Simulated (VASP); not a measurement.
# RbCaH3 in VASP: one cell, several levels of theory, part 2 of 2

VASP 6.6.1, plane waves, PAW. The steps go on from the part before.

## 3. r2SCAN at this geometry

The input, INCAR:

```
ENCUT = 520.000000
SIGMA = 0.010000
EDIFF = 1.00e-07
ALGO = Normal
METAGGA = R2SCAN
PREC = Accurate
IBRION = -1
ISIF = 2
ISMEAR = 0
NBANDS = 19
NELM = 120
NSW = 0
LASPH = .TRUE.
LCHARG = .TRUE.
LELF = .TRUE.
LWAVE = .FALSE.
LREAL = .FALSE.
```

The input, KPOINTS:

```
KPOINTS created by Atomic Simulation Environment
0
Gamma
6 6 6
0 0 0
```

The input, KPOINTS_OPT:

```
special points
5
Reciprocal
0.0000000000 0.0000000000 0.0000000000 1
0.0000000000 0.5000000000 0.0000000000 1
0.5000000000 0.5000000000 0.0000000000 1
0.5000000000 0.5000000000 0.5000000000 1
0.0000000000 0.5000000000 0.5000000000 1
```

The input, POSCAR:

```
Rb Ca H
 1.0000000000000000
     4.5165193057398323   -0.0000000000000000    0.0000000000000000
    -0.0000000000000000    4.5165193057398323   -0.0000000000000000
     0.0000000000000000   -0.0000000000000000    4.5165193057398323
 Rb  Ca  H
   1   1   3
Cartesian
 -0.0000000000000000 -0.0000000000000000  0.0000000000000000
  2.2582596528699161  2.2582596528699161  2.2582596528699161
  0.0000000000000000  2.2582596528699161  2.2582596528699161
  2.2582596528699161 -0.0000000000000000  2.2582596528699161
  2.2582596528699161  2.2582596528699161  0.0000000000000000
```

Launch:

```
$ mpirun -np 1 vasp_std
```

Standard output, without the iteration lines:

```text
POSCAR found type information on POSCAR RbCaH
 POSCAR found :  3 types and       5 ions
 -----------------------------------------------------------------------------
|                                                                             |
|                                                                             |
|     You enforced a specific xc type in the INCAR file but a different       |
|     I HOPE YOU KNOW WHAT YOU ARE DOING!                                     |
|                                                                             |
 -----------------------------------------------------------------------------

 LDA part: xc-table for (None), standard interpolation
 POSCAR, INCAR and KPOINTS ok, starting setup
 FFT: planning ... GRIDC
 FFT: planning ... GRID_SOFT
 FFT: planning ... GRID
 WAVECAR not read
 entering main loop
 Start KPOINTS_OPT (optional k-point list driver)
k-point batch [1-5\5]
```

OSZICAR:

```text
N       E                     dE             d eps       ncg     rms          rms(c)
DAV:   1     0.127006512530E+03    0.12701E+03   -0.10575E+04   760   0.107E+03
DAV:   2    -0.299317617813E+02   -0.15694E+03   -0.15293E+03   871   0.269E+02
DAV:   3    -0.400468024283E+02   -0.10115E+02   -0.10075E+02  1463   0.570E+01
DAV:   4    -0.402847251583E+02   -0.23792E+00   -0.23768E+00  1019   0.792E+00
DAV:   5    -0.402950303650E+02   -0.10305E-01   -0.10304E-01  1171   0.956E-01    0.613E+00
DAV:   6    -0.342577580721E+02    0.60373E+01   -0.25526E+00  1290   0.106E+01    0.395E+00
DAV:   7    -0.337791588300E+02    0.47860E+00   -0.19830E+00   879   0.558E+00    0.125E+00
DAV:   8    -0.337861855741E+02   -0.70267E-02   -0.11877E-01   880   0.165E+00    0.582E-01
DAV:   9    -0.337898069137E+02   -0.36213E-02   -0.16480E-02  1187   0.888E-01    0.147E-01
DAV:  10    -0.337892244930E+02    0.58242E-03   -0.20970E-03   965   0.246E-01    0.473E-02
DAV:  11    -0.337892222835E+02    0.22095E-05   -0.37842E-04  1005   0.141E-01    0.100E-02
DAV:  12    -0.337892275748E+02   -0.52913E-05   -0.15988E-05  1037   0.274E-02    0.694E-03
DAV:  13    -0.337892328641E+02   -0.52893E-05   -0.81133E-06   992   0.224E-02    0.486E-03
DAV:  14    -0.337892313551E+02    0.15090E-05   -0.15247E-06   994   0.999E-03    0.105E-03
DAV:  15    -0.337892310201E+02    0.33494E-06   -0.45802E-08   844   0.171E-03    0.181E-04
DAV:  16    -0.337892309384E+02    0.81743E-07   -0.66527E-09   488   0.711E-04
   1 F= -.33789231E+02 E0= -.33789231E+02  d E =-.311510E-66
       N       E                     dE             ncg
DAV:   1    -0.250447840109E+03   -0.35584E+04      190
DAV:   2    -0.988030948941E+03   -0.73758E+03      210
DAV:   3    -0.103152468040E+04   -0.43494E+02      364
DAV:   4    -0.103260424682E+04   -0.10796E+01      238
DAV:   5    -0.103264696801E+04   -0.42721E-01      296
DAV:   6    -0.103264725644E+04   -0.28844E-03      257
DAV:   7    -0.103264726319E+04   -0.67423E-05      274
DAV:   8    -0.103264726330E+04   -0.11464E-06      257
DAV:   9    -0.103264726330E+04   -0.31864E-08      176
```

From OUTCAR:

```text
k-points           NKPTS =     20   k-points in BZ     NKDIM =     20   number of bands    NBANDS=     19

   NELECT =      22.0000    total number of electrons

   dimension x,y,z NGX =    36 NGY =   36 NGZ =   36
   dimension x,y,z NGXF=    72 NGYF=   72 NGZF=   72

  energy-cutoff  :      520.00
  volume of cell :       92.13
      direct lattice vectors                 reciprocal lattice vectors
     4.516519306  0.000000000  0.000000000     0.221409438  0.000000000  0.000000000
     0.000000000  4.516519306  0.000000000     0.000000000  0.221409438  0.000000000
     0.000000000  0.000000000  4.516519306     0.000000000  0.000000000  0.221409438

 k-points in reciprocal lattice and weights: KPOINTS created by Atomic Simulation Env
   0.00000000  0.00000000  0.00000000       0.005
   0.16666667  0.00000000  0.00000000       0.028
   0.33333333  0.00000000  0.00000000       0.028
   0.50000000  0.00000000  0.00000000       0.014
   0.16666667  0.16666667  0.00000000       0.056
   0.33333333  0.16666667  0.00000000       0.111
   0.50000000  0.16666667  0.00000000       0.056
   0.33333333  0.33333333  0.00000000       0.056
[... 12 more k-points ...]

 E-fermi :  -1.3829

 k-point     1 :       0.0000    0.0000    0.0000
  band No.  band energies     occupation
      1     -41.3896      2.00000
      2     -27.6024      2.00000
      3     -21.5265      2.00000
      4     -21.5265      2.00000
      5     -21.5265      2.00000
      6     -11.1134      2.00000
      7     -11.1134      2.00000
      8     -11.1134      2.00000
      9      -4.2100      2.00000
     10      -1.8787      2.00000
     11      -1.8787      2.00000
     12       5.4053      0.00000
     13       5.4053      0.00000
     14       5.4053      0.00000
     15       6.6877      0.00000
     16       6.6877      0.00000
     17       6.7158      0.00000
     18       6.7158      0.00000
     19       6.7158      0.00000

 k-point     2 :       0.1667    0.0000    0.0000
  band No.  band energies     occupation
      1     -41.3893      2.00000
      2     -27.6009      2.00000
      3     -21.5351      2.00000
      4     -21.5261      2.00000
      5     -21.5261      2.00000
      6     -11.1655      2.00000
      7     -11.1102      2.00000
      8     -11.1102      2.00000
      9      -3.9843      2.00000
     10      -1.8506      2.00000
     11      -1.8248      2.00000
     12       5.2401      0.00000
     13       5.2401      0.00000
     14       5.4761      0.00000
     15       5.8050      0.00000
     16       6.1481      0.00000
     17       6.3972      0.00000
     18       6.3972      0.00000
     19       7.1761      0.00000

 k-point     3 :       0.3333    0.0000    0.0000
  band No.  band energies     occupation
      1     -41.3888      2.00000
      2     -27.5978      2.00000
      3     -21.5521      2.00000
      4     -21.5252      2.00000
      5     -21.5252      2.00000
      6     -11.2662      2.00000
      7     -11.1038      2.00000
      8     -11.1038      2.00000
      9      -3.4183      2.00000
     10      -1.9283      2.00000
     11      -1.7106      2.00000
     12       4.9698      0.00000
     13       4.9698      0.00000
     14       5.1995      0.00000
     15       5.3282      0.00000
     16       5.6338      0.00000
     17       5.8909      0.00000
     18       5.8909      0.00000
     19       6.9023      0.00000

 k-point     4 :       0.5000    0.0000    0.0000
  band No.  band energies     occupation
      1     -41.3885      2.00000
      2     -27.5962      2.00000
      3     -21.5606      2.00000
      4     -21.5248      2.00000
      5     -21.5248      2.00000
      6     -11.3148      2.00000
      7     -11.1006      2.00000
      8     -11.1006      2.00000
      9      -2.9766      2.00000
     10      -2.1426      2.00000
     11      -1.6496      2.00000
     12       4.8556      0.00000
     13       4.8556      0.00000
     14       4.9874      0.00000
     15       5.4614      0.00000
     16       5.6791      0.00000
     17       5.6791      0.00000
     18       5.7233      0.00000
     19       5.8113      0.00000

 k-point     5 :       0.1667    0.1667    0.0000
  band No.  band energies     occupation
      1     -41.3891      2.00000
      2     -27.5993      2.00000
      3     -21.5350      2.00000
      4     -21.5345      2.00000
      5     -21.5256      2.00000
      6     -11.1675      2.00000
      7     -11.1517      2.00000
      8     -11.1067      2.00000
      9      -3.7743      2.00000
     10      -1.8063      2.00000
     11      -1.7892      2.00000
     12       4.6257      0.00000
     13       5.0537      0.00000
     14       5.3474      0.00000
     15       5.4873      0.00000
     16       6.2299      0.00000
     17       6.4315      0.00000
     18       6.4678      0.00000
     19       7.2645      0.00000

 k-point     6 :       0.3333    0.1667    0.0000
  band No.  band energies     occupation
      1     -41.3885      2.00000
      2     -27.5961      2.00000
      3     -21.5520      2.00000
      4     -21.5340      2.00000
      5     -21.5248      2.00000
      6     -11.2560      2.00000
      7     -11.1474      2.00000
      8     -11.0998      2.00000
      9      -3.2542      2.00000
     10      -1.8458      2.00000
     11      -1.6981      2.00000
     12       3.9460      0.00000
     13       4.7794      0.00000
     14       5.0536      0.00000
     15       5.1695      0.00000
     16       5.9504      0.00000
     17       6.0977      0.00000
     18       6.6307      0.00000
     19       7.2353      0.00000

 k-point     7 :       0.5000    0.1667    0.0000
  band No.  band energies     occupation
      1     -41.3883      2.00000
      2     -27.5945      2.00000
      3     -21.5605      2.00000
      4     -21.5337      2.00000
      5     -21.5244      2.00000
      6     -11.3018      2.00000
      7     -11.1421      2.00000
      8     -11.0963      2.00000
      9      -2.8677      2.00000
     10      -2.0009      2.00000
     11      -1.6542      2.00000
     12       3.7346      0.00000
     13       4.6744      0.00000
     14       4.8998      0.00000
     15       5.3055      0.00000
     16       5.5864      0.00000
     17       5.8010      0.00000
     18       6.6912      0.00000
     19       6.7347      0.00000

[... the tables of k-points 8 to 20 left out ...]

  Total        0.0228458      0.0228458      0.0228458      0.0000000      0.0000000     -0.0000000
  in kB        0.3972885      0.3972885      0.3972885      0.0000000      0.0000000     -0.0000000
  external PRESSURE =       0.3972885 kB  Pullay stress =       0.0000000 kB

 POSITION                                       TOTAL-FORCE (eV/Angst)
 -----------------------------------------------------------------------------------
      0.00000      0.00000      0.00000         0.000000      0.000000      0.000000
      2.25826      2.25826      2.25826         0.000000      0.000000      0.000000
      0.00000      2.25826      2.25826         0.000000      0.000000      0.000000
      2.25826      0.00000      2.25826         0.000000      0.000000      0.000000
      2.25826      2.25826      0.00000         0.000000      0.000000      0.000000
 -----------------------------------------------------------------------------------
    total drift:                                0.000000      0.000000      0.000000

  FREE ENERGIE OF THE ION-ELECTRON SYSTEM (eV)
  ---------------------------------------------------
  free  energy   TOTEN  =       -33.7892309384 eV

  energy  without entropy=      -33.7892309384  energy(sigma->0) =      -33.78923094
```

Hardware: 1 MPI rank of Intel Xeon Platinum 8488C, shared host.

The levels at the points of KPOINTS_OPT are read from vasprun.xml.

Levels at the named points, in eV from the top of band v (v: the last filled band by count, c: the next):

| point | v−1 | v | c | c+1 |
| --- | --- | --- | --- | --- |
| Γ | -0.38 | -0.38 | 6.91 | 6.91 |
| X | -0.64 | -0.15 | 6.36 | 6.36 |
| M | 0.00 | 0.00 | 3.77 | 5.72 |
| R | -0.20 | -0.20 | 5.05 | 5.05 |

The r2SCAN gap is 3.77 eV, direct at M. Pressure: 0.04 GPa; the forces vanish within 0.01 eV/Å.

## 4. What came out

This closing draws on all 2 parts.

```
 level  gap (eV)  pressure (GPa)  unnamed: gap (eV)  unnamed: pressure (GPa)
   PBE      3.26            0.40              3.27                    0.38
r2SCAN      3.77            0.04              3.77                   -0.02
```

What this shows: The gap runs from 3.26 eV (PBE) to 3.77 eV (r2SCAN). The two programs agree on the gap within 0.02 eV, far less than the spread between functionals. The two codes have different PAW datasets and cutoffs.

Wall-clock times with 5 atoms in the input: PBE single point, 32 s; r2SCAN single point, 96 s. They ran on one MPI rank of Intel Xeon Platinum 8488C. This isn't a like-for-like benchmark. The machines were shared with other jobs, which can slow a run.
